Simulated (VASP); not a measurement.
# PrAg (Pm-3m) in VASP: a series of runs, part 2 of 2

VASP 6.6.1. The steps go on from the part before.

## (3) Electric field gradients, PBEsol, collinear spin, ferromagnetic start (27.18 Å³/atom)

This run uses another cell than the first one, of 27.18 Å³/atom.

Contents of INCAR:

```
SYSTEM = PrAg
  ALGO = Normal
  EDIFF = 1E-8
  ENCUT = 520
  GGA = PS
  ISIF = 2
  ISMEAR = -1
  ISPIN = 2
  LASPH = .True.
  LCHARG = .False.
  LEFG = .True.
  LMAXMIX = 6
  LORBIT = 11
  LREAL = .False.
  LWAVE = .False.
  MAGMOM = 2 0
  NBANDS = 23
  NELM = 150
  PREC = Accurate
  SIGMA = 0.05
```

Contents of KPOINTS:

```
k-points
0
Gamma
  10 10 10
  0 0 0
```

Contents of POSCAR:

```
PrAg
1.0
    3.7881290431      0.0000000000      0.0000000000
    0.0000000000      3.7881290431      0.0000000000
    0.0000000000      0.0000000000      3.7881290431
Pr Ag
1 1
Direct
    0.5000000000      0.5000000000      0.5000000000
    0.0000000000      0.0000000000      0.0000000000
```

Potentials or basis: VASP PAW PBE potentials, release 64 (Pr, Ag).

On the command line:

```sh
$ cat potpaw_PBE.64/Pr/POTCAR potpaw_PBE.64/Ag/POTCAR > POTCAR
$ mpirun -np 1 vasp_std > vasp.out
```

OUTCAR:

```text
SYSTEM = PrAg
   EDIFF = 1E-8
   ENCUT = 520
   GGA = PS
   ISIF = 2
   ISMEAR = -1
   ISPIN = 2
   LASPH = .True.
   LORBIT = 11
   LREAL = .False.
   NELM = 150
   PREC = Accurate

 ion  position               nearest neighbor table
   1  0.500  0.500  0.500-   2 3.28   2 3.28   2 3.28   2 3.28   2 3.28   2 3.28   2 3.28   2 3.28

   2  0.000  0.000  0.000-   1 3.28   1 3.28   1 3.28   1 3.28   1 3.28   1 3.28   1 3.28   1 3.28

  LATTYP: Found a simple cubic cell.
 ALAT       =     3.7881290431

  Lattice vectors:

 A1 = (   3.7881290431,   0.0000000000,   0.0000000000)
 A2 = (   0.0000000000,   3.7881290431,   0.0000000000)
 A3 = (   0.0000000000,   0.0000000000,   3.7881290431)

Analysis of symmetry for initial positions (statically):
=====================================================================
 Subroutine PRICEL returns:
 Original cell was already a primitive cell.

 Routine SETGRP: Setting up the symmetry group for a
 simple cubic supercell.

[... 1466 lines left out ...]
    total drift:                               -0.000000      0.000000      0.000000

  FREE ENERGIE OF THE ION-ELECTRON SYSTEM (eV)
  ---------------------------------------------------
  free  energy   TOTEN  =        -9.5234529131 eV

  energy  without entropy=       -9.4149827017  energy(sigma->0) =       -9.46921781

 Electric field gradients (V/A^2)
---------------------------------------------------------------------
 ion       V_xx      V_yy      V_zz      V_xy      V_xz      V_yz
---------------------------------------------------------------------
   1      -0.000    -0.000     0.000    -0.000    -0.000    -0.000
   2       0.000     0.000    -0.000    -0.000     0.000    -0.000
---------------------------------------------------------------------

 Electric field gradients after diagonalization (V/A^2)
 (convention: |V_zz| > |V_xx| > |V_yy|)
----------------------------------------------------------------------
 ion       V_xx      V_yy      V_zz     asymmetry (V_yy - V_xx)/ V_zz
----------------------------------------------------------------------
   1       0.000    -0.000    -0.000       0.493
   2       0.000     0.000    -0.000       0.945
----------------------------------------------------------------------

           NMR quadrupolar parameters

 Cq : quadrupolar parameter    Cq=e*Q*V_zz/h
 eta: asymmetry parameters     (V_yy - V_xx)/ V_zz
 Q  : nuclear electric quadrupole moment in mb (millibarn)
----------------------------------------------------------------------
 ion       Cq(MHz)       eta       Q (mb)
----------------------------------------------------------------------
   1      -0.000       0.493       1.000
   2      -0.000       0.945       1.000
----------------------------------------------------------------------

 total charge

# of ion       s       p       d       f       tot
--------------------------------------------------
    1        1.976   5.312   0.445   2.213   9.946
    2        0.558   0.249   9.056   0.000   9.864
--------------------------------------------------
tot          2.534   5.561   9.502   2.213  19.810

 magnetization (x)

# of ion       s       p       d       f       tot
--------------------------------------------------
    1       -0.008  -0.032   0.085   2.148   2.193
    2       -0.004   0.033  -0.005   0.000   0.024
--------------------------------------------------
tot         -0.012   0.000   0.080   2.148   2.216
```

OSZICAR:

```text
N       E                     dE             d eps       ncg     rms          rms(c)
DAV:   1     0.154913020321E+03    0.15491E+03   -0.10299E+04  6541   0.201E+03
DAV:   2     0.493160353607E+01   -0.14998E+03   -0.13565E+03  7629   0.289E+02
DAV:   3    -0.110896032207E+02   -0.16021E+02   -0.15381E+02  7933   0.110E+02
[... 13 lines left out ...]
DAV:  17    -0.952339029724E+01    0.26465E-04   -0.72829E-04  6659   0.234E-01    0.115E-01
DAV:  18    -0.952344416019E+01   -0.53863E-04   -0.27825E-04  8252   0.122E-01    0.434E-02
DAV:  19    -0.952345229449E+01   -0.81343E-05   -0.32928E-05  7364   0.481E-02    0.162E-02
DAV:  20    -0.952345289838E+01   -0.60389E-06   -0.27212E-06  8918   0.118E-02    0.842E-03
DAV:  21    -0.952345291895E+01   -0.20569E-07   -0.57034E-07  8426   0.459E-03    0.293E-03
DAV:  22    -0.952345291314E+01    0.58080E-08   -0.85965E-08  7194   0.211E-03
   1 F= -.95234529E+01 E0= -.94692178E+01  d E =-.108470E+00  mag=     2.6123
```

stdout:

```text
POSCAR found type information on POSCAR PrAg
 POSCAR found :  2 types and       2 ions
 scaLAPACK will be used
 -----------------------------------------------------------------------------
|                                                                             |
|                                                                             |
|     You enforced a specific xc type in the INCAR file but a different       |
|     I HOPE YOU KNOW WHAT YOU ARE DOING!                                     |
|                                                                             |
 -----------------------------------------------------------------------------

 LDA part: xc-table for (Slater+PW92), standard interpolation
 POSCAR, INCAR and KPOINTS ok, starting setup
 FFT: planning ... GRIDC
 FFT: planning ... GRID_SOFT
 FFT: planning ... GRID
 WAVECAR not read
 entering main loop
ion   1

ion   2
```

Wall time 86 s (1 thread of Intel Xeon 6975P-C (Granite Rapids), shared host); peak memory 0.26 GiB.

What came out:

- Free energy: -9.5235 eV
- Pressure: -4.2 GPa
- Net moment: 2.61 μB per cell
- Site moments: Pr +2.19; Ag +0.02 μB
- Largest electric field gradient by atom: under 0.05 V/Å² on every atom
- Valence electrons inside the program's atomic spheres: Pr 9.95; Ag 9.86

Levels at points of the mesh, in eV from the Fermi level:
Spin up:
| k point | band 11 | band 12 | band 13 | band 14 | band 15 | band 16 |
| --- | --- | --- | --- | --- | --- | --- |
| (0.00, 0.00, 0.00) | -0.04 | 0.01 | 0.01 | 0.01 | 0.26 | 0.26 |
| (0.50, 0.00, 0.00) | -2.02 | -0.01 | 0.00 | 0.01 | 0.17 | 0.17 |
| (0.50, 0.50, 0.00) | -0.17 | -0.10 | -0.10 | 0.18 | 0.18 | 0.19 |
| (0.50, 0.50, 0.50) | -1.52 | -1.52 | -0.70 | 0.00 | 0.00 | 0.00 |
Spin down:
```tsv
k point	band 9	band 10	band 11	band 12	band 13	band 14
(0.00, 0.00, 0.00)	-4.53	-4.53	0.74	0.74	1.43	1.43
(0.50, 0.00, 0.00)	-4.48	-2.09	-1.78	0.52	1.40	1.55
(0.50, 0.50, 0.00)	-4.18	-2.29	0.88	0.88	1.29	1.65
(0.50, 0.50, 0.50)	-4.17	-1.21	-1.21	-1.21	0.51	1.62
```

Caveat: the magnetic or orbital state may not be the lowest; the cell stands under tension; the PAW data sets were made with another functional, which shifts forces and pressure a little; spin-orbit coupling is left out, which moves the levels of the heavy elements; semilocal functionals describe open f shells poorly, which spoils levels, moments and volumes. The state reached can hang on the start; a lower one may exist.

## (4) Electric field gradients, PBEsol, collinear spin, ferromagnetic start

This run uses another cell than the first one, of 26.65 Å³/atom.

Contents of INCAR:

```
SYSTEM = PrAg
PREC = Accurate
ENCUT = 520
EDIFF = 1E-8
ISMEAR = -1
SIGMA = 0.05
LREAL = .FALSE.
LASPH = .TRUE.
NELM = 150
ALGO = Normal
ISIF = 2
LWAVE = .FALSE.
LCHARG = .FALSE.
ISPIN = 2
MAGMOM = 2 0
LORBIT = 11
LMAXMIX = 6
GGA = PS
LEFG = .TRUE.
NBANDS = 23
```

Contents of KPOINTS:

```
Automatic mesh
0
G
  10 10 10
  0 0 0
```

Contents of POSCAR:

```
PrAg
1.0
    3.7632064200      0.0000000000      0.0000000000
    0.0000000000      3.7632064200      0.0000000000
    0.0000000000      0.0000000000      3.7632064200
Pr Ag
1 1
Direct
    0.5000000000      0.5000000000      0.5000000000
    0.0000000000      0.0000000000      0.0000000000
```

Potentials or basis: VASP PAW PBE potentials, release 64 (Pr, Ag).

On the command line:

```sh
$ cat potpaw_PBE.64/Pr/POTCAR potpaw_PBE.64/Ag/POTCAR > POTCAR
$ mpirun -np 1 vasp_std > vasp.out
```

OUTCAR:

```text
SYSTEM = PrAg
   PREC = Accurate
   ENCUT = 520
   EDIFF = 1E-8
   ISMEAR = -1
   LREAL = .FALSE.
   LASPH = .TRUE.
   NELM = 150
   ISIF = 2
   ISPIN = 2
   LORBIT = 11
   GGA = PS

 ion  position               nearest neighbor table
   1  0.500  0.500  0.500-   2 3.26   2 3.26   2 3.26   2 3.26   2 3.26   2 3.26   2 3.26   2 3.26

   2  0.000  0.000  0.000-   1 3.26   1 3.26   1 3.26   1 3.26   1 3.26   1 3.26   1 3.26   1 3.26

  LATTYP: Found a simple cubic cell.
 ALAT       =     3.7632064200

[... 1496 lines left out ...]

 Electric field gradients after diagonalization (V/A^2)
 (convention: |V_zz| > |V_xx| > |V_yy|)
----------------------------------------------------------------------
 ion       V_xx      V_yy      V_zz     asymmetry (V_yy - V_xx)/ V_zz
----------------------------------------------------------------------
   1       0.000    -0.000    -0.000       1.578
   2       0.000     0.000     0.000      -0.268
----------------------------------------------------------------------

           NMR quadrupolar parameters

 Cq : quadrupolar parameter    Cq=e*Q*V_zz/h
 eta: asymmetry parameters     (V_yy - V_xx)/ V_zz
 Q  : nuclear electric quadrupole moment in mb (millibarn)
----------------------------------------------------------------------
 ion       Cq(MHz)       eta       Q (mb)
----------------------------------------------------------------------
   1      -0.000       1.578       1.000
   2       0.000      -0.268       1.000
----------------------------------------------------------------------

 total charge

# of ion       s       p       d       f       tot
--------------------------------------------------
    1        1.977   5.310   0.458   2.206   9.951
    2        0.564   0.257   9.054   0.000   9.875
--------------------------------------------------
tot          2.541   5.567   9.512   2.206  19.826

 magnetization (x)

# of ion       s       p       d       f       tot
--------------------------------------------------
    1       -0.008  -0.032   0.088   2.136   2.185
    2       -0.004   0.033  -0.005   0.000   0.024
--------------------------------------------------
tot         -0.012   0.001   0.083   2.136   2.209
```

Run time: 85 s. Hardware: 1 thread of Intel Xeon 6975P-C (Granite Rapids), shared host; peak memory 0.26 GiB.

Results:

* Free energy: -9.5486 eV
* Pressure: -3.5 GPa
* Net moment: 2.61 μB per cell
* Site moments: Pr +2.19; Ag +0.02 μB
* Largest electric field gradient by atom: under 0.05 V/Å² on every atom
* Valence electrons inside the program's atomic spheres: Pr 9.95; Ag 9.88

Caveat: the magnetic or orbital state may not be the lowest; the cell stands under tension; the PAW data sets were made with another functional, which shifts forces and pressure a little; spin-orbit coupling is left out, which moves the levels of the heavy elements; semilocal functionals describe open f shells poorly, which spoils levels, moments and volumes.

## (5) Summary

| cell | gap on the mesh (eV) | pressure (GPa) | moment (μB) |
| --- | --- | --- | --- |
| a = 3.813 Å, 2 atoms | none | -4.8 | 2.62 |
| a = 3.788 Å, 2 atoms | none | -4.2 | 2.61 |
| a = 3.763 Å, 2 atoms | none | -3.5 | 2.61 |

Alike in all rows: task electric field gradients; level PBEsol; potentials or basis VASP PAW PBE potentials, release 64 (Pr, Ag); spin collinear, ferromagnetic start; k mesh 10 × 10 × 10; cutoff (eV) 520; smearing fermi-dirac 0.05 eV.

Caveats: the magnetic or orbital state may not be the lowest; the cell stands under tension; the PAW data sets were made with another functional, which shifts forces and pressure a little; spin-orbit coupling is left out, which moves the levels of the heavy elements; semilocal functionals describe open f shells poorly, which spoils levels, moments and volumes.

Absolute energies hang on the potentials; compare differences alone.
